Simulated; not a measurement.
Runs of the program on TaRu. Symmetry: Pm-3m, No. 221, cubic system. The conventional cell has a = 3.187 Å, b = 3.187 Å, c = 3.187 Å, α = 90.00°, β = 90.00°, γ = 90.00°. Ta (site symmetry m-3m) is surrounded by 8 Ru at 2.76 Å. Ru (site symmetry m-3m) is surrounded by 8 Ta at 2.76 Å.

```tsv
task	level	spin	k mesh	cutoff (eV)	points for each segment of the path	mesh quality	gap on the mesh (eV)	pressure (GPa)
band structure	PBEsol	off	8 × 8 × 8	420	14	not flagged	none	-10.7
projected density of states	PBE0	off	5 × 5 × 5	420	-	coarse	none	(c)
projected density of states	HSE06	off	5 × 5 × 5	420	-	coarse	none	-10.1
projected density of states	LDA	off	5 × 5 × 5	420	-	coarse	none	(a)
band structure	PBEsol	SOC, no magnetisation	8 × 8 × 8	420	14	not flagged	none	-10.9
projected density of states	PBEsol	off	5 × 5 × 5	420	-	coarse	none	-11.4
projected density of states	r2SCAN0	off	5 × 5 × 5	500	-	coarse	none	(b)
projected density of states	r2SCAN	off	5 × 5 × 5	500	-	coarse	none	-8.0
```

Alike in all rows: potentials or basis built-in PAW; cell as given; smearing fermi-dirac 0.05 eV.

Q: Estimate the missing entries.

A: (a) -16.6; (b) -12.2; (c) -9.6.

Caveats: some runs use coarse meshes; the PAW data sets come from PBE, with cores solved anew for the run's functional, which leaves a small shift of forces and pressure; the thresholds are loose for stress (some runs); spin-orbit coupling is left out, which moves the levels of the heavy elements (some runs).

A k mesh can miss the band edges, and rows without SOC leave out spin-orbit coupling on Ru, Ta.

A gap of «none» marks a metal or a gap under the smearing width.

Run times: 8 timed runs behind this (inputs of 2 atoms) needed 1 to 22 s of wall time each (median 5.7 s), on 2 threads of AMD EPYC 7R43 (Zen 3). For example: PBEsol band structure, 2 s; PBEsol band structure with spin-orbit coupling, 9.5 s. Launch command: `dft run input.yaml --threads 2 --pin off --max-ram 5632MiB --backend cpu --events-out ev --progress --plain --runs-dir out`. Each time covers all that its run computed. The hosts were shared, and the program was a development build.
